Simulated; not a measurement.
# Bi2TeSe2 (Skippenite) (R-3m): notebook, part 2 of 2

### Step 3. Relaxation of cell and atoms, revPBE+D4

Input file input.yaml:

```yaml
crystal:
  lattice:
    - [2.0915, 1.207528088, 9.7123333333]
    - [-2.0915, 1.207528088, 9.7123333333]
    - [0.0, -2.415056176, 9.7123333333]
  atoms:
    - { symbol: Bi, position: [0.60194, 0.60194, 0.60194] }
    - { symbol: Bi, position: [0.39806, 0.39806, 0.39806] }
    - { symbol: Te, position: [0.0, 0.0, 0.0] }
    - { symbol: Se, position: [0.7884, 0.7884, 0.7884] }
    - { symbol: Se, position: [0.2116, 0.2116, 0.2116] }
hamiltonian:
  xc: revpbe
  pseudopotentials: { kind: paw }
  dispersion: d4
kpoints:
  mp_grid: { grid: [7, 7, 7] }
scf:
  occupations: { method: fermi_dirac, width: 0.05 }
output:
  forces: true
  stress: true
  eigenvalues: true
  write_density: true
  write_potential: true
  elf: true
  volumetric_format: npy
relax:
  f_tol: 0.01
  max_steps: 40
  cell: { stress_tol: 0.05 }
```

Potentials or basis: built-in PAW.

Command:

```sh
> dft run input.yaml --threads 2 --pin off --max-ram 5632MiB --backend cpu --events-out ev --progress --plain --runs-dir out
```

The log of the run:

```text
Warning: RAYON_NUM_THREADS=2 ignored (pool sized by the plan → 2); use --threads N
basis.fft_grid_basis auto: the FFT boxes are laid along the combinations [[1, -1, 0], [0, 1, 0], [0, -1, 1]] of the cell's own vectors, 4.183, 10.008 and 4.183 Å long. The dense box has 30×72×30 points. Along the cell's own vectors, as sized, it would have 72×72×72, 5.76 times as many. Of the 12 symmetry operations that the crystal satisfies within crystal.symmetry.tolerance (time reversal apart; of a slab, those that keep its plane) the dense box along the cell's own vectors carries 12, and the one as laid loses 8 of those. basis.fft_grid_basis: typed keeps the cell's own vectors: state it where this run's energies or levels are differenced outside the engine with another run's, or held beside a run that keeps those vectors. Those combinations have planes normal to reciprocal vector 3, as the cell's own vectors have. Each planar average written beside output.write_density, output.write_potential has a row for each plane of the box: 30. The volumetric files lie along those combinations, not along the cell's own vectors: a cube or XSF file states them, and fields.json those of NumPy files.
Engine: dft, aarch64-unknown-linux-gnu
Pseudopotentials: kind: paw
Pseudopotential: Bi, paw, valence charge 15, recommended cutoff 420 eV (normal), Bi.paw
Pseudopotential: Te, paw, valence charge 16, recommended cutoff 420 eV (normal), Te.paw
Pseudopotential: Se, paw, valence charge 16, recommended cutoff 420 eV (normal), Se.paw
Functional definition: revPBE
  parameter kappa = 1.245
[... 153 lines left out ...]
  k-point 2: bands = ["-37.8704", "-37.8704", "-37.8700", "-37.8699", "-37.8620", "-37.8618", "-37.8608", "-37.8605", "-37.8577", "-37.8573", "-26.8453", "-26.8346", "-26.8343", "-26.7887", "-26.7875", "-13.6395", "-13.6374", "-13.6219", "-13.6218", "-13.6197", "-13.6196", "-13.6146", "-13.6125", "-13.6111", "-13.6103", "-3.9898", "-3.4494", "-1.9176", "-0.6090", "0.4312", "5.1857", "5.8292", "6.3271", "6.5389", "6.9917", "7.3734", "8.5117", "8.6285", "9.0466", "10.7626", "11.3125", "11.4338", "12.5334", "12.8269", "13.6024", "14.0253", "15.7537"]
  k-point 43: bands = ["-37.8704", "-37.8704", "-37.8701", "-37.8700", "-37.8619", "-37.8619", "-37.8607", "-37.8606", "-37.8578", "-37.8573", "-26.8458", "-26.8343", "-26.8342", "-26.7887", "-26.7884", "-13.6327", "-13.6310", "-13.6266", "-13.6251", "-13.6217", "-13.6208", "-13.6161", "-13.6149", "-13.6143", "-13.6130", "-4.3526", "-4.0714", "-1.9347", "-0.5564", "1.2170", "6.1095", "6.8866", "7.1198", "7.3026", "7.4244", "7.7728", "8.5720", "8.8329", "9.3028", "10.3303", "10.9863", "11.3617", "12.0453", "12.3484", "12.7967", "14.6842", "15.3525"]
--- Relaxed structure (6 steps of the walk, 6 accepted, 1 SCFs on fresh bases) ---
  F+E_penalty+E_count = -42753.38736770 eV   max|allowed force component| = 3.099e-4 eV/Å   (the final SCF, on the basis selected at the relaxed cell)
  cell:  # Å, volume = 147.3109 Å³
    - [2.1105970715597366, 1.218553787415849, 9.546266023702925]
    - [-2.1105970715597366, 1.218553787415849, 9.546266023702925]
    - [5.298449534302241e-34, -2.4371075748316997, 9.546266023702925]
  atoms:
    - { symbol: Bi, position: [0.5932197021947045, 0.5932197021947045, 0.5932197021947044] }
    - { symbol: Bi, position: [0.4067802978052955, 0.4067802978052955, 0.4067802978052954] }
    - { symbol: Te, position: [7.73978281490058e-20, 7.739782814900584e-20, 7.739782814900575e-20] }
    - { symbol: Se, position: [0.793267943123435, 0.793267943123435, 0.7932679431234347] }
    - { symbol: Se, position: [0.20673205687656507, 0.20673205687656507, 0.206732056876565] }
```

rho_z.tsv:

```text
# z_ang	rho[e/angstrom^3]
# format = dft-planar-average/11
# lattice	2.110597072	1.218553787	9.546266024
# lattice	-2.110597072	1.218553787	9.546266024
# lattice	0.000000000	-2.437107575	9.546266024
# sites	5
# site	83	0.000000000	-0.000000000	16.989099263
# site	83	0.000000000	-0.000000000	11.649698808
# site	52	-0.000000000	0.000000000	0.000000000
# site	34	0.000000000	-0.000000000	22.718240439
# site	34	0.000000000	-0.000000000	5.920557632
0.000000	5.170297e-1
0.328415	5.074483e-1
0.656830	4.888963e-1
0.985245	4.887303e-1
1.313659	5.310697e-1
1.642074	6.053570e-1
1.970489	6.609899e-1
2.298904	6.509975e-1
2.627319	5.843472e-1
2.955734	5.123041e-1
3.284149	4.705405e-1
3.612563	4.611272e-1
3.940978	4.721739e-1
4.269393	4.903427e-1
4.597808	5.046611e-1
4.926223	5.097726e-1
5.254638	5.046611e-1
5.583053	4.903427e-1
5.911467	4.721739e-1
6.239882	4.611272e-1
6.568297	4.705405e-1
6.896712	5.123041e-1
7.225127	5.843472e-1
7.553542	6.509975e-1
7.881957	6.609899e-1
8.210372	6.053570e-1
8.538786	5.310697e-1
8.867201	4.887303e-1
9.195616	4.888963e-1
9.524031	5.074483e-1
```

v_z.tsv:

```text
# z_ang	v_es[eV]	v_tot[eV]
# format = dft-planar-average/11
# xc	revpbe
# density_cutoff_ev	1680
# datasets	Bi=:simpson_from_first_knot:soft:shift=369996	Te=:simpson_from_first_knot:soft:shift=437016	Se=:simpson_from_first_knot:soft:shift=399694
# lattice	2.110597072	1.218553787	9.546266024
# lattice	-2.110597072	1.218553787	9.546266024
# lattice	0.000000000	-2.437107575	9.546266024
# sites	5
# site	83	0.000000000	-0.000000000	16.989099263
# site	83	0.000000000	-0.000000000	11.649698808
# site	52	-0.000000000	0.000000000	0.000000000
# site	34	0.000000000	-0.000000000	22.718240439
# site	34	0.000000000	-0.000000000	5.920557632
0.000000	9.567914e0	2.295123e-1
0.328415	9.472286e0	1.385276e-1
0.656830	9.169059e0	-1.605504e-1
0.985245	8.685213e0	-6.533612e-1
1.313659	8.129780e0	-1.226764e0
1.642074	7.582727e0	-1.797420e0
1.970489	7.043855e0	-2.372241e0
2.298904	6.483916e0	-2.969630e0
2.627319	5.882618e0	-3.591041e0
2.955734	5.223159e0	-4.256857e0
3.284149	4.536647e0	-4.954065e0
3.612563	3.912753e0	-5.610925e0
3.940978	3.398636e0	-6.174410e0
4.269393	3.015382e0	-6.593201e0
4.597808	2.777783e0	-6.843885e0
4.926223	2.695227e0	-6.929242e0
5.254638	2.777783e0	-6.843885e0
5.583053	3.015382e0	-6.593201e0
5.911467	3.398636e0	-6.174410e0
6.239882	3.912753e0	-5.610925e0
6.568297	4.536647e0	-4.954065e0
6.896712	5.223159e0	-4.256857e0
7.225127	5.882618e0	-3.591041e0
7.553542	6.483916e0	-2.969630e0
7.881957	7.043855e0	-2.372241e0
8.210372	7.582727e0	-1.797420e0
8.538786	8.129780e0	-1.226764e0
8.867201	8.685213e0	-6.533612e-1
9.195616	9.169059e0	-1.605504e-1
9.524031	9.472286e0	1.385276e-1
```

It took 78 s on 2 threads of Arm Neoverse V2, shared host; peak memory 0.62 GiB.

Results:

| Item | Value |
| --- | --- |
| Free energy | -42753.3874 eV |
| Relaxed volume | 29.46 Å³/atom |
| Relaxed cell | a = 9.852 Å, b = 9.852 Å, c = 9.852 Å, α = 24.74°, β = 24.74°, γ = 24.74° |
| Space group after relaxing (to 0.05 Å) | R-3m (No. 166) |
| Energy gained by relaxing | 76.4 meV/atom |
| Ionic steps | 7 |
| Pressure after relaxing | 0.0 GPa |
| Band gap on the k mesh | 0.56 eV, direct |

Step by step:
| step | energy change (eV) | largest force (eV/Å) | volume (Å³) |
| --- | --- | --- | --- |
| 1 | 0.0000 | 1.8551 | 147.17 |
| 2 | -0.3321 | 0.4359 | 150.95 |
| 3 | -0.3752 | 0.0862 | 146.01 |
| 4 | -0.3815 | 0.0399 | 147.75 |
| 5 | -0.3822 | 0.0119 | 147.31 |
| 6 | -0.3822 | 0.0003 | 147.31 |
| 7 | -0.3822 | 0.0003 | 147.31 |

Final structure:
```cif
data_structure
_symmetry_space_group_name_H-M 'P 1'
_symmetry_Int_Tables_number 1
_cell_length_a 9.8524
_cell_length_b 9.8524
_cell_length_c 9.8524
_cell_angle_alpha 24.740
_cell_angle_beta 24.740
_cell_angle_gamma 24.740
_cell_volume 147.31
loop_
_atom_site_label
_atom_site_type_symbol
_atom_site_fract_x
_atom_site_fract_y
_atom_site_fract_z
_atom_site_occupancy
Bi1 Bi 0.59322 0.59322 0.59322 1
Bi2 Bi 0.40678 0.40678 0.40678 1
Te1 Te 0.00000 0.00000 0.00000 1
Se1 Se 0.79327 0.79327 0.79327 1
Se2 Se 0.20673 0.20673 0.20673 1
```

Levels at points of the mesh, in eV from the valence-band top:
```csv
k point,band 35,band 36,band 37,band 38,band 39,band 40,band 41,band 42,band 43,band 44
"(0.00, 0.00, 0.00)",-1.82,-1.82,-0.74,-0.74,0.00,0.56,1.11,1.11,2.29,2.58
```

Caveat: odd divisions of the mesh miss points on the zone boundary, where band edges often lie, so the gap on the mesh can be too wide; the plane-wave basis is chosen anew once the cell has moved, so the energies of steps on either side of that aren't comparable; spin-orbit coupling is left out, which as a rule narrows the gap of such compounds by several tenths of an eV; the PAW data sets come from PBE, with cores solved anew for the run's functional, which leaves a small shift of forces and pressure. revPBE gaps usually lie below the measured ones, often by a third to a half.
